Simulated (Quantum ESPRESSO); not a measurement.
# CdSe (Cadmoselite) (P6_3mc) in Quantum ESPRESSO: a series of runs

Runs on CdSe (Cadmoselite). Level: PBE. Tasks: phonons.

Everything below comes from runs of Quantum ESPRESSO 7.5. Logs are shortened: lines on timing, memory, paths and dates and some standing lists are left out, and cuts for length are marked.

## (1) Starting point

The structure is hexagonal, space group P6_3mc (No. 186). Conventional cell: a = 4.300 Å, b = 4.300 Å, c = 7.020 Å, α = 90.00°, β = 90.00°, γ = 120.00°. Around Cd (site symmetry 3m) lie 4 Se at 2.61 to 2.70 Å. Se (site symmetry 3m) has 4 Cd at 2.61 to 2.70 Å as nearest neighbours.

## (2) Phonons, PBE

Input file pw.in:

```
&CONTROL
  calculation = 'scf'
  prefix = 'pwscf'
  outdir = './tmp'
  pseudo_dir = './pseudo'
  tprnfor = .true.
  tstress = .true.
  disk_io = 'low'
/
&SYSTEM
  ibrav = 0
  nat = 4
  ntyp = 2
  ecutwfc = 60
  ecutrho = 480
  nbnd = 26
  occupations = 'smearing'
  smearing = 'fd'
  degauss = 0.00367493
/
&ELECTRONS
  conv_thr = 8d-10
  electron_maxstep = 120
  mixing_beta = 0.5
/
ATOMIC_SPECIES
Cd   112.4140 Cd.pbe-dn-rrkjus_psl.0.3.1.UPF
Se    78.9710 Se_pbe_v1.uspp.F.UPF
CELL_PARAMETERS angstrom
   4.3000000000    0.0000000000    0.0000000000
  -2.1500000000    3.7239092363    0.0000000000
   0.0000000000    0.0000000000    7.0200000000
ATOMIC_POSITIONS crystal
Cd     0.6666666667    0.3333333333    0.5000000000
Cd     0.3333333333    0.6666666667    0.0000000000
Se     0.6666666667    0.3333333333    0.8850000000
Se     0.3333333333    0.6666666667    0.3850000000
K_POINTS automatic
4 4 2 0 0 1
```

Input file relax.in:

```
&CONTROL
  calculation = 'vc-relax'
  prefix = 'pwscf'
  outdir = './tmp'
  pseudo_dir = './pseudo'
  tprnfor = .true.
  tstress = .true.
  disk_io = 'low'
  nstep = 40
  forc_conv_thr = 0.0001
  etot_conv_thr = 1d-06
/
&SYSTEM
  ibrav = 0
  nat = 4
  ntyp = 2
  ecutwfc = 60
  ecutrho = 480
  nbnd = 26
  occupations = 'smearing'
  smearing = 'fd'
  degauss = 0.00367493
/
&ELECTRONS
  conv_thr = 8d-10
  electron_maxstep = 120
  mixing_beta = 0.5
/
&IONS
  ion_dynamics = 'bfgs'
/
&CELL
  cell_dynamics = 'bfgs'
  press = 0
  press_conv_thr = 0.2
/
ATOMIC_SPECIES
Cd   112.4140 Cd.pbe-dn-rrkjus_psl.0.3.1.UPF
Se    78.9710 Se_pbe_v1.uspp.F.UPF
CELL_PARAMETERS angstrom
   4.3000000000    0.0000000000    0.0000000000
  -2.1500000000    3.7239092363    0.0000000000
   0.0000000000    0.0000000000    7.0200000000
ATOMIC_POSITIONS crystal
Cd     0.6666666667    0.3333333333    0.5000000000
Cd     0.3333333333    0.6666666667    0.0000000000
Se     0.6666666667    0.3333333333    0.8850000000
Se     0.3333333333    0.6666666667    0.3850000000
K_POINTS automatic
4 4 2 0 0 1
```

Input file scf2.in:

```
&CONTROL
  calculation = 'scf'
  prefix = 'pwscf'
  outdir = './tmp'
  pseudo_dir = './pseudo'
  tprnfor = .true.
  tstress = .true.
  disk_io = 'low'
/
&SYSTEM
  ibrav = 0
  nat = 4
  ntyp = 2
  ecutwfc = 60
  ecutrho = 480
  nbnd = 26
  occupations = 'fixed'
/
&ELECTRONS
  conv_thr = 1d-13
  electron_maxstep = 120
  mixing_beta = 0.5
  startingpot = 'file'
  startingwfc = 'file'
/
ATOMIC_SPECIES
Cd   112.4140 Cd.pbe-dn-rrkjus_psl.0.3.1.UPF
Se    78.9710 Se_pbe_v1.uspp.F.UPF
CELL_PARAMETERS angstrom
   4.3901631310    0.0000000000    0.0000000000
  -2.1950815655    3.8019927982    0.0000000000
   0.0000000000    0.0000000000    7.1383253840
ATOMIC_POSITIONS crystal
Cd     0.6666666667    0.3333333333    0.5043907384
Cd     0.3333333333    0.6666666667    0.0043907384
Se     0.6666666667    0.3333333333    0.8806092616
Se     0.3333333333    0.6666666667    0.3806092616
K_POINTS automatic
4 4 2 0 0 1
```

Input file ph.in:

```
phonons of CdSe
&INPUTPH
  prefix = 'pwscf'
  outdir = './tmp'
  tr2_ph = 1d-16
  fildyn = 'dyn'
  niter_ph = 60
  alpha_mix(1) = 0.7
  epsil = .true.
/
0.0000000000 0.0000000000 0.0000000000
```

Input file dynmat.in:

```
&INPUT
  fildyn = 'dyn'
  asr = 'crystal'
  lperm = .true.
  filout = 'dynmat.disp'
  fileig = 'dynmat.eig'
/
```

Input file dynmat_lo.in:

```
&INPUT
  fildyn = 'dyn'
  asr = 'crystal'
  filout = 'dynmat_lo.disp'
  fileig = 'dynmat_lo.eig'
  q(1) = 0
  q(2) = 0
  q(3) = 1
/
```

Potentials or basis: SSSP 1.3 efficiency PBE.

On the command line:

```
$ OMP_NUM_THREADS=1 pw.x -in pw.in > pw.out
$ OMP_NUM_THREADS=1 pw.x -in relax.in > relax.out
$ OMP_NUM_THREADS=1 pw.x -in scf2.in > scf2.out
$ OMP_NUM_THREADS=1 ph.x -in ph.in > ph.out
$ OMP_NUM_THREADS=1 dynmat.x -in dynmat.in > dynmat.out
$ OMP_NUM_THREADS=1 dynmat.x -in dynmat_lo.in > dynmat_lo.out
```

pw.out:

```text
This program is part of the open-source Quantum ESPRESSO suite
     for quantum simulation of materials; please cite
         "P. Giannozzi et al., J. Phys.:Condens. Matter 21 395502 (2009);
         "P. Giannozzi et al., J. Phys.:Condens. Matter 29 465901 (2017);
         "P. Giannozzi et al., J. Chem. Phys. 152 154105 (2020);
     in publications or presentations arising from this work. More details at

     file Cd.pbe-dn-rrkjus_psl.0.3.1.UPF: wavefunction(s)  4D renormalized
     Message from routine setup:
     using ibrav=0 with symmetry is DISCOURAGED, use correct ibrav instead

     G-vector sticks info
     --------------------
     sticks:   dense  smooth     PW     G-vecs:    dense   smooth      PW
     Sum        2185    1099    313               134601    47531    7115

     Using Slab Decomposition

     bravais-lattice index     =            0
     lattice parameter (alat)  =       8.1258  a.u.
     unit-cell volume          =     758.5798 (a.u.)^3
     number of atoms/cell      =            4
     number of atomic types    =            2
     number of electrons       =        36.00
     number of Kohn-Sham states=           26
     kinetic-energy cutoff     =      60.0000  Ry
     charge density cutoff     =     480.0000  Ry
     scf convergence threshold =      8.0E-10
     mixing beta               =       0.5000
     number of iterations used =            8  plain     mixing
     Exchange-correlation= SLA  PW   PBE  PBE
                           (   1   4   3   4   0   0   0)

     celldm(1)=   8.125822  celldm(2)=   0.000000  celldm(3)=   0.000000
     celldm(4)=   0.000000  celldm(5)=   0.000000  celldm(6)=   0.000000

     crystal axes: (cart. coord. in units of alat)
               a(1) = (   1.000000   0.000000   0.000000 )
               a(2) = (  -0.500000   0.866025   0.000000 )
               a(3) = (   0.000000   0.000000   1.632558 )

     reciprocal axes: (cart. coord. in units 2 pi/alat)
               b(1) = (  1.000000  0.577350 -0.000000 )
               b(2) = (  0.000000  1.154701  0.000000 )
               b(3) = (  0.000000 -0.000000  0.612536 )

     PseudoPot. # 1 for Cd read from file:
     Cd.pbe-dn-rrkjus_psl.0.3.1.UPF
     Pseudo is Ultrasoft + core correction, Zval = 12.0
     Generated using "atomic" code by A. Dal Corso  v.5.0.99 svn rev. 10869
     Using radial grid of 1239 points,  6 beta functions with:
                l(1) =   0
                l(2) =   0
                l(3) =   1
                l(4) =   1
                l(5) =   2
                l(6) =   2
     Q(r) pseudized with 0 coefficients

     PseudoPot. # 2 for Se read from file:
     Se_pbe_v1.uspp.F.UPF
     Pseudo is Ultrasoft + core correction, Zval =  6.0
     Generated by new atomic code, or converted to UPF format
     Using radial grid of  877 points,  6 beta functions with:
                l(1) =   0
                l(2) =   0
                l(3) =   1
                l(4) =   1
                l(5) =   2
                l(6) =   2
     Q(r) pseudized with  8 coefficients,  rinner =    1.300   1.300   1.300
                                                       1.300   1.300

     atomic species   valence    mass     pseudopotential
     Cd               12.00   112.41400     Cd( 1.00)
     Se                6.00    78.97100     Se( 1.00)

     12 Sym. Ops. (no inversion) found ( 6 have fractional translation)

   Cartesian axes

     site n.     atom                  positions (alat units)
         1        Cd     tau(   1) = (   0.5000000   0.2886751   0.8162791  )
         2        Cd     tau(   2) = (  -0.0000000   0.5773503   0.0000000  )
         3        Se     tau(   3) = (   0.5000000   0.2886751   1.4448140  )
         4        Se     tau(   4) = (  -0.0000000   0.5773503   0.6285349  )

     number of k points=     4  Fermi-Dirac smearing, width (Ry)=  0.0037
                       cart. coord. in units 2pi/alat
        k(    1) = (   0.0000000   0.0000000   0.1531339), wk =   0.1250000
        k(    2) = (   0.0000000   0.2886751   0.1531339), wk =   0.7500000
        k(    3) = (   0.0000000  -0.5773503   0.1531339), wk =   0.3750000
        k(    4) = (   0.2500000   0.4330127   0.1531339), wk =   0.7500000

     Dense  grid:   134601 G-vectors     FFT dimensions: (  60,  60,  96)

     Smooth grid:    47531 G-vectors     FFT dimensions: (  45,  45,  72)

     Initial potential from superposition of free atoms

     starting charge      35.9901, renormalised to      36.0000
     Starting wfcs are   26 randomized atomic wfcs

     Self-consistent Calculation

     iteration #  1     ecut=    60.00 Ry     beta= 0.50
     Davidson diagonalization with overlap
     ethr =  1.00E-02,  avg # of iterations =  4.5

     Threshold (ethr) on eigenvalues was too large:
     Diagonalizing with lowered threshold

     Davidson diagonalization with overlap
     ethr =  3.40E-04,  avg # of iterations =  2.5

     total energy              =    -331.84796008 Ry
     estimated scf accuracy    <       0.12345407 Ry

     iteration #  2     ecut=    60.00 Ry     beta= 0.50
     Davidson diagonalization with overlap
     ethr =  3.43E-04,  avg # of iterations =  2.0

     total energy              =    -331.87212215 Ry
     estimated scf accuracy    <       0.00769842 Ry

     iteration #  3     ecut=    60.00 Ry     beta= 0.50
     Davidson diagonalization with overlap
     ethr =  2.14E-05,  avg # of iterations =  5.2

     total energy              =    -331.87337903 Ry
     estimated scf accuracy    <       0.00126305 Ry

     iteration #  4     ecut=    60.00 Ry     beta= 0.50
     Davidson diagonalization with overlap
     ethr =  3.51E-06,  avg # of iterations =  3.5

     total energy              =    -331.87358392 Ry
     estimated scf accuracy    <       0.00016195 Ry

     iteration #  5     ecut=    60.00 Ry     beta= 0.50
     Davidson diagonalization with overlap
     ethr =  4.50E-07,  avg # of iterations =  5.2

     total energy              =    -331.87363197 Ry
     estimated scf accuracy    <       0.00000501 Ry

     iteration #  6     ecut=    60.00 Ry     beta= 0.50
     Davidson diagonalization with overlap
     ethr =  1.39E-08,  avg # of iterations =  8.8

     total energy              =    -331.87364320 Ry
     estimated scf accuracy    <       0.00000076 Ry

     iteration #  7     ecut=    60.00 Ry     beta= 0.50
     Davidson diagonalization with overlap
     ethr =  2.12E-09,  avg # of iterations =  4.2

     total energy              =    -331.87364353 Ry
     estimated scf accuracy    <       0.00000005 Ry

     iteration #  8     ecut=    60.00 Ry     beta= 0.50
     Davidson diagonalization with overlap
     ethr =  1.27E-10,  avg # of iterations =  7.8

     total energy              =    -331.87364358 Ry
     estimated scf accuracy    <       0.00000003 Ry

     iteration #  9     ecut=    60.00 Ry     beta= 0.50
     Davidson diagonalization with overlap
     ethr =  8.81E-11,  avg # of iterations =  2.0

     End of self-consistent calculation

          k = 0.0000 0.0000 0.1531 (  5919 PWs)   bands (ev):

    -7.4056  -7.1429  -2.7064  -2.7064  -2.6661  -2.6661  -2.6114  -2.3372
    -2.3372  -2.2907  -2.2907  -2.1893   1.3976   3.9701   4.5283   4.5283
     5.0416   5.0416   6.8576   7.3469  10.8217  11.0942  11.0942  11.8549
    11.8549  12.1133

          k = 0.0000 0.2887 0.1531 (  5937 PWs)   bands (ev):

    -7.2437  -7.0488  -2.6347  -2.6243  -2.5778  -2.5743  -2.5057  -2.3715
    -2.3338  -2.3249  -2.2833  -2.0472   1.4506   2.5379   3.0463   3.9181
     4.5222   4.5690   7.9159   8.6862  10.3800  10.4554  11.7543  11.9304
    12.5001  13.1305

          k = 0.0000-0.5774 0.1531 (  5938 PWs)   bands (ev):

    -7.0583  -6.9742  -2.5965  -2.5781  -2.4929  -2.4922  -2.3985  -2.3574
    -2.3045  -2.2700  -2.0399  -1.9540   0.8227   1.1984   3.0332   3.4127
     4.0786   4.1399   7.9646   8.4953  10.2830  10.3303  12.1819  12.3242
    13.3355  14.5693

          k = 0.2500 0.4330 0.1531 (  5976 PWs)   bands (ev):

    -7.0603  -6.9746  -2.5982  -2.5499  -2.4987  -2.4936  -2.3784  -2.3778
    -2.3197  -2.3096  -2.0893  -1.8874   1.0811   1.4448   2.6720   3.2027
     3.5131   4.1617   8.8545   9.5866  10.3319  10.8729  11.3050  11.8185
    12.8153  13.7715

     the Fermi energy is     5.9671 ev

!    total energy              =    -331.87364359 Ry
     estimated scf accuracy    <          5.6E-10 Ry
     smearing contrib. (-TS)   =      -0.00000000 Ry
     internal energy E=F+TS    =    -331.87364359 Ry

     The total energy is F=E-TS. E is the sum of the following terms:
     one-electron contribution =    -102.48680579 Ry
     hartree contribution      =      79.40417045 Ry
     xc contribution           =    -145.29714319 Ry
     ewald contribution        =    -163.49386505 Ry

     convergence has been achieved in   9 iterations

     Forces acting on atoms (cartesian axes, Ry/au):

     atom    1 type  1   force =     0.00000000    0.00000000    0.01174309
     atom    2 type  1   force =    -0.00000000   -0.00000000    0.01174309
     atom    3 type  2   force =     0.00000000    0.00000000   -0.01174309
     atom    4 type  2   force =     0.00000000    0.00000000   -0.01174309

     Total force =     0.023486     Total SCF correction =     0.000009

     Computing stress (Cartesian axis) and pressure

          total   stress  (Ry/bohr**3)                   (kbar)     P=       31.91
   0.00027045   0.00000000   0.00000000           39.78        0.00        0.00
   0.00000000   0.00027045   0.00000000            0.00       39.78        0.00
   0.00000000   0.00000000   0.00010993            0.00        0.00       16.17

=------------------------------------------------------------------------------=
   JOB DONE.
=------------------------------------------------------------------------------=
```

It took 20 min on 1 thread of Arm Neoverse V2, shared host; peak memory 0.56 GiB.

Results:

```yaml
Free_energy: -4515.4586 eV
Relaxed_volume: 29.79 Å³/atom
Relaxed_cell: a = 4.390 Å, b = 4.390 Å, c = 7.138 Å, α = 90.00°, β = 90.00°, γ = 120.00°
Space_group_after_relaxing_to_0.05_Å: P6_3mc (No. 186)
Pressure_after_relaxing: 0.1 GPa
Electronic_dielectric_tensor_diagonal: 9.04, 9.04, 6.49
Born_charges_mean_of_the_diagonal: Cd +2.32; Se -2.54 e
Highest_phonon_frequency_at_Γ_LO-TO_splitting_left_out: 174 cm⁻¹
Static_dielectric_tensor_diagonal: 13.64, 13.64, 10.31
```

Forces on the atoms (eV/Å):
```
Cd   0.000  0.000  0.002
Cd   0.000  0.000  0.002
Se   0.000  0.000 -0.002
Se   0.000  0.000 -0.002
```

The path:
| step | energy change (eV) | largest force (eV/Å) | pressure (GPa) | volume (Å³) |
| --- | --- | --- | --- | --- |
| 1 | 0.0000 | 0.3019 | 3.19 | 112.41 |
| 2 | -0.0409 | 0.2147 | 2.20 | 114.25 |
| 3 | -0.0697 | 0.1242 | 1.19 | 116.33 |
| 4 | -0.0829 | 0.0239 | 0.11 | 118.87 |
| 5 | -0.0831 | 0.0149 | 0.01 | 119.13 |
| 6 | -0.0832 | 0.0112 | -0.04 | 119.25 |
| 7 | -0.0834 | 0.0083 | -0.07 | 119.34 |
| 8 | -0.0836 | 0.0059 | -0.09 | 119.39 |
| 9 | -0.0838 | 0.0041 | -0.08 | 119.34 |
| 10 | -0.0838 | 0.0043 | -0.04 | 119.25 |
| 11 | -0.0838 | 0.0037 | -0.01 | 119.17 |
| 12 | -0.0838 | 0.0023 | 0.00 | 119.15 |

Final structure:
```
Cd Se
1.0
     4.39016    0.00000    0.00000
    -2.19508    3.80199    0.00000
     0.00000    0.00000    7.13833
Cd Se
2 2
Direct
  0.66667 0.33333 0.50439
  0.33333 0.66667 0.00439
  0.66667 0.33333 0.88061
  0.33333 0.66667 0.38061
```

Phonon frequencies in cm⁻¹ (negative: imaginary):
| q point | frequencies |
| --- | --- |
| (0.000, 0.000, 0.000) | 1 2 2 34 34 117 154 157 157 159 159 174 |

Electronic dielectric tensor:
```
9.04 0.00 0.00
0.00 9.04 0.00
0.00 0.00 6.49
```

Born effective charge tensors (e):
atom 1, Cd
```
2.34 0.00 0.00
0.00 2.34 0.00
0.00 0.00 2.27
```
atom 2, Cd
```
2.34 0.00 0.00
0.00 2.34 0.00
0.00 0.00 2.27
```
atom 3, Se
```
-2.69  0.00  0.00
 0.00 -2.69  0.00
 0.00  0.00 -2.24
```
atom 4, Se
```
-2.69  0.00  0.00
 0.00 -2.69  0.00
 0.00  0.00 -2.24
```

Optical modes at Γ, degenerate ones joined, polar ones without the macroscopic field:
| cm⁻¹ | components | symmetry | active in | IR intensity, summed ((D/Å)²/amu) |
| --- | --- | --- | --- | --- |
| 34 | 2 | E2 | Raman | 0.00 |
| 117 | 1 | B1 | silent | 0.00 |
| 154 | 1 | A1 | IR and Raman | 5.07 |
| 157 | 2 | E1 | IR and Raman | 12.60 |
| 159 | 2 | E2 | Raman | 0.00 |
| 174 | 1 | B1 | silent | 0.00 |

Zone-centre frequencies without and with the macroscopic field along z (cm⁻¹):
```tsv
	optical modes in rising order
without	34 34 117 154 157 157 159 159 174
with the field	34 34 117 157 157 159 159 174 194
```

Static dielectric tensor, electrons and zone-centre modes:
```
13.64  0.00  0.00
 0.00 13.64  0.00
 0.00  0.00 10.31
```

Caveat: the k mesh is coarse (spacing up to 0.45 Å⁻¹), so the values aren't converged; the mesh is thin for the dielectric tensor, Born charges and intensities, which usually come out too large; the Born charges break their sum rule by 0.44 e, a sign of too thin a mesh.

(Part 1 of 2 ends here.)
